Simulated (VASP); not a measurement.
A VASP 6.6.1 single-point calculation on LiC

INCAR

```
LWAVE = .FALSE.
NSW = 0
IBRION = -1
GGA = PE
ISMEAR = -1
ENCUT = 300
PREC = Accurate
NELM = 120
EDIFF = 1E-5
LCHARG = .FALSE.
LREAL = .FALSE.
SIGMA = 0.02
NBANDS = 15
LASPH = .TRUE.
ISIF = 2
```

KPOINTS

```
KPOINTS created by Atomic Simulation Environment
0
Gamma
8 8 8
0 0 0
```

POSCAR

```
Li C
 1.0000000000000000
    -1.8221912862000000    2.4334003389999999    2.7037872085000001
     1.8221912862000000   -2.4334003389999999    2.7037872085000001
     1.8221912862000000    2.4334003389999999   -2.7037872085000001
 Li  C
   2   2
Cartesian
 -0.0000000000000001  2.4334003390000003  1.2888179139041509
  1.8221912861999998  0.0000000000000002  1.4149692945958490
 -0.0000000000000001  4.2414471705562047  0.0000000000000001
  0.0000000000000000  0.6253535074437955  0.0000000000000000
```

The recommended PBE PAW datasets give the neutral cell 14 valence electrons.

Command

```
mpirun -np 1 vasp_std
```

OSZICAR

```
N       E                     dE             d eps       ncg     rms          rms(c)
DAV:   1     0.287830980104E+02    0.28783E+02   -0.43294E+03  2874   0.632E+02
DAV:   2    -0.191955579434E+02   -0.47979E+02   -0.45808E+02  3804   0.160E+02
DAV:   3    -0.259288705863E+02   -0.67333E+01   -0.67120E+01  5207   0.396E+01
DAV:   4    -0.259851628434E+02   -0.56292E-01   -0.56290E-01  3538   0.500E+00
DAV:   5    -0.259858973841E+02   -0.73454E-03   -0.73454E-03  3909   0.484E-01    0.823E+00
DAV:   6    -0.235525931531E+02    0.24333E+01   -0.25606E+00  3207   0.924E+00    0.369E+00
DAV:   7    -0.233368494994E+02    0.21574E+00   -0.10547E+00  3697   0.593E+00    0.160E+00
DAV:   8    -0.233626735923E+02   -0.25824E-01   -0.11913E-01  3222   0.218E+00    0.376E-01
DAV:   9    -0.233562485076E+02    0.64251E-02   -0.17209E-02  3459   0.802E-01    0.116E-01
DAV:  10    -0.233570781613E+02   -0.82965E-03   -0.18682E-03  3398   0.248E-01    0.301E-02
DAV:  11    -0.233572354059E+02   -0.15724E-03   -0.36557E-04  3256   0.103E-01    0.161E-02
DAV:  12    -0.233572376945E+02   -0.22887E-05   -0.10240E-05  3443   0.247E-02
   1 F= -.23357238E+02 E0= -.23357238E+02  d E =-.185847E-13
```

From OUTCAR

```
k-points           NKPTS =     95   k-points in BZ     NKDIM =     95   number of bands    NBANDS=     15

   NELECT =      14.0000    total number of electrons

   dimension x,y,z NGX =    24 NGY =   24 NGZ =   24
   dimension x,y,z NGXF=    48 NGYF=   48 NGZF=   48

  energy-cutoff  :      300.00
  volume of cell :       47.96
      direct lattice vectors                 reciprocal lattice vectors
    -1.822191286  2.433400339  2.703787209     0.000000000  0.205473794  0.184925795
     1.822191286 -2.433400339  2.703787209     0.274394902  0.000000000  0.184925795
     1.822191286  2.433400339 -2.703787209     0.274394902  0.205473794  0.000000000

 k-points in reciprocal lattice and weights: KPOINTS created by Atomic Simulation Env
   0.00000000  0.00000000  0.00000000       0.002
   0.12500000  0.00000000  0.00000000       0.008
   0.25000000  0.00000000  0.00000000       0.008
   0.37500000  0.00000000  0.00000000       0.008
   0.50000000  0.00000000  0.00000000       0.004
   0.00000000  0.12500000  0.00000000       0.008
   0.12500000  0.12500000  0.00000000       0.016
   0.25000000  0.12500000  0.00000000       0.016
   ...

 E-fermi :   0.4442

 k-point     1 :       0.0000    0.0000    0.0000
  band No.  band energies     occupation
      1     -44.0914      2.00000
      2     -44.0484      2.00000
      3     -12.2975      2.00000
      4      -2.3687      2.00000
      5      -1.6981      2.00000
      6      -0.4943      2.00000
      7      -0.3960      2.00000
      8       3.2204      0.00000
      9       6.4455      0.00000
     10       7.6986      0.00000
     11       9.5948      0.00000
     12      10.0426      0.00000
     13      12.1941      0.00000
     14      12.4924      0.00000
     15      14.3015      0.00000

 k-point     2 :       0.1250    0.0000    0.0000
  band No.  band energies     occupation
      1     -44.0892      2.00000
      2     -44.0499      2.00000
      3     -12.2808      2.00000
      4      -2.7820      2.00000
      5      -1.3860      2.00000
      6      -0.5720      2.00000
      7      -0.4588      2.00000
      8       3.5935      0.00000
      9       6.4206      0.00000
     10       7.8468      0.00000
     11       9.3401      0.00000
     12      10.1366      0.00000
     13      12.1931      0.00000
     14      12.9552      0.00000
     15      13.4331      0.00000

 k-point     3 :       0.2500    0.0000    0.0000
  band No.  band energies     occupation
      1     -44.0808      2.00000
      2     -44.0502      2.00000
      3     -12.2290      2.00000
      4      -3.3916      2.00000
      5      -1.0942      2.00000
      6      -0.6440      2.00000
      7      -0.5806      2.00000
      8       4.4462      0.00000
      9       6.3162      0.00000
     10       8.2099      0.00000
     11       8.9250      0.00000
     12      10.6366      0.00000
     13      11.3427      0.00000
     14      13.6766      0.00000
     15      13.9635      0.00000

 ...

  Total       -3.6399999     -3.0886627     -3.4230029      0.0000000      0.0000000      0.0000000
  in kB     -121.6107374   -103.1908146   -114.3609663      0.0000000      0.0000000      0.0000000
  external PRESSURE =    -113.0541728 kB  Pullay stress =       0.0000000 kB

 POSITION                                       TOTAL-FORCE (eV/Angst)
 -----------------------------------------------------------------------------------
      0.00000      2.43340      1.28882         0.000000      0.000000      0.132697
      1.82219      0.00000      1.41497         0.000000      0.000000     -0.132697
      0.00000      4.24145      0.00000        -0.000000     -0.758631      0.000000
      0.00000      0.62535      0.00000         0.000000      0.758631      0.000000
 -----------------------------------------------------------------------------------
    total drift:                                0.000000      0.000000     -0.000000

  FREE ENERGIE OF THE ION-ELECTRON SYSTEM (eV)
  ---------------------------------------------------
  free  energy   TOTEN  =       -23.3572376945 eV

  energy  without entropy=      -23.3572376945  energy(sigma->0) =      -23.35723769
```

It converged. Results: gap between bands v and c on the k mesh 3.31 eV; least direct gap on the k mesh 3.62 eV; pressure -11.3 GPa; largest force 0.76 eV/Å. Band v is the last that the valence electrons fill when counted band by band, and c is the next.

These settings aren't sound, so the numbers aren't properties of the crystal.

On sound settings PBE gives a gap of 3.37 eV on its mesh and a pressure of 0.1 GPa for the intended cell.

The run took about 13 s on one core of a shared host (Intel Xeon Platinum 8488C) and held 0.14 GiB at most.
